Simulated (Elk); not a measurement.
Write the native input for Elk 11.2.3 (patched build) that does the following.

| Quantity | Value |
| --- | --- |
| Task | band structure |
| Functional | PBEsol |
| Potentials or basis | APW+lo |
| rgkmax | 8 |
| k mesh | 7 × 7 × 7 |
| Occupations | fermi-dirac, width 0.05 eV |
| Spin | no spin polarisation |
| Band path | G-X-W-K-G-L-U-W-L-K |
| Local orbitals added to the species files | ["Na d"] |
| tasks | [0, 21] |
| Muffin-tin radii | Na 2.2, I 2.6 bohr |
| gmaxvr | 14 |
| lmaxapw | 9 |
| lmaxo | 8 |
| nrmtscf | 1.5 |
| nempty | 8 |
| epspot | 1e-06 |
| epsengy | 1e-05 |
| maxscl | 120 |
| tforce | yes |

The system is NaI.

```
I Na
1.0
     0.00000    3.23640    3.23640
     3.23640    0.00000    3.23640
     3.23640    3.23640    0.00000
I Na
1 1
Direct
  0.50000 0.50000 0.50000
  0.00000 0.00000 0.00000
```

One way to write it, as run:

elk.in

```
tasks
  0
  21

xctype
  22

rgkmax
  8.0

gmaxvr
  14.0

lmaxapw
  9

lmaxo
  8

nrmtscf
  1.5

nempty
  8

epspot
  1e-06

epsengy
  1e-05

maxscl
  120

stype
  3

swidth
  0.001837466

tforce
  .true.

plot1d
  10 80
  0.0 0.0 0.0
  0.5 0.0 0.5
  0.5 0.25 0.75
  0.375 0.375 0.75
  0.0 0.0 0.0
  0.5 0.5 0.5
  0.625 0.25 0.625
  0.5 0.25 0.75
  0.5 0.5 0.5
  0.375 0.375 0.75

sppath
  './'

avec
  0.00000000000 6.11590962974 6.11590962974
  6.11590962974 0.00000000000 6.11590962974
  6.11590962974 6.11590962974 0.00000000000

atoms
  2
  'I.in'
  1
  0.5000000000 0.5000000000 0.5000000000   0.000 0.000 0.000
  'Na.in'
  1
  0.0000000000 0.0000000000 0.0000000000   0.000 0.000 0.000

ngridk
  7 7 7
```

I.in

```
 'I'                                        : spsymb
 'iodine'                                   : spname
  -53.0000                                  : spzn
   231332.6972                              : spmass
  0.274721E-06    2.6000    38.8784    600    : rminsp, rmt, rmaxsp, nrmt
  17                                        : nstsp
   1   0   1   2.00000  T                   : nsp, lsp, ksp, occsp, spcore
   2   0   1   2.00000  T
   2   1   1   2.00000  T
   2   1   2   4.00000  T
   3   0   1   2.00000  T
   3   1   1   2.00000  T
   3   1   2   4.00000  T
   3   2   2   4.00000  T
   3   2   3   6.00000  T
   4   0   1   2.00000  T
   4   1   1   2.00000  T
   4   1   2   4.00000  T
   4   2   2   4.00000  F
   4   2   3   6.00000  F
   5   0   1   2.00000  F
   5   1   1   2.00000  F
   5   1   2   3.00000  F
   1                                        : apword
    0.1500   0  F                           : apwe0, apwdm, apwve
   0                                        : nlx
   5                                        : nlorb
   0   2                                    : lorbl, lorbord
    0.1500   0  F                           : lorbe0, lorbdm, lorbve
    0.1500   1  F
   1   2                                    : lorbl, lorbord
    0.1500   0  F                           : lorbe0, lorbdm, lorbve
    0.1500   1  F
   2   2                                    : lorbl, lorbord
    0.1500   0  F                           : lorbe0, lorbdm, lorbve
    0.1500   1  F
   2   2                                    : lorbl, lorbord
    0.1500   0  F                           : lorbe0, lorbdm, lorbve
   -1.8184   0  T
   0   2                                    : lorbl, lorbord
    0.1500   0  F                           : lorbe0, lorbdm, lorbve
   -0.6456   0  T
```

Na.in

```
 'Na'                                       : spsymb
 'sodium'                                   : spname
  -11.0000                                  : spzn
   41907.78703                              : spmass
  0.603023E-06    2.2000    58.8298    400    : rminsp, rmt, rmaxsp, nrmt
   5                                        : nstsp
   1   0   1   2.00000  T                   : nsp, lsp, ksp, occsp, spcore
   2   0   1   2.00000  F
   2   1   1   2.00000  F
   2   1   2   4.00000  F
   3   0   1   1.00000  F
   1                                        : apword
    0.1500   0  F                           : apwe0, apwdm, apwve
   0                                        : nlx
  5    : nlorb
   0   2                                    : lorbl, lorbord
    0.1500   0  F                           : lorbe0, lorbdm, lorbve
    0.1500   1  F
   1   2                                    : lorbl, lorbord
    0.1500   0  F                           : lorbe0, lorbdm, lorbve
    0.1500   1  F
   0   2                                    : lorbl, lorbord
    0.1500   0  F                           : lorbe0, lorbdm, lorbve
   -2.0701   0  T
   1   2                                    : lorbl, lorbord
    0.1500   0  F                           : lorbe0, lorbdm, lorbve
   -1.0571   0  T
   2   2
    0.3000   0  F
    0.3000   1  F
```

Potentials or basis: APW+lo.

The run is started by

```bash
$ OMP_NUM_THREADS=2 elk
```

Results of the run:

The band gap on the k mesh is 3.51 eV, direct. The band gap along the path is 3.51 eV, direct.

Caveat: spin-orbit coupling is left out, which moves the levels of the heavy elements; some core charge leaks from the spheres.

Run time: 14 s on 2 threads of Arm Neoverse V1, with other jobs on the host, peak memory 0.11 GiB.
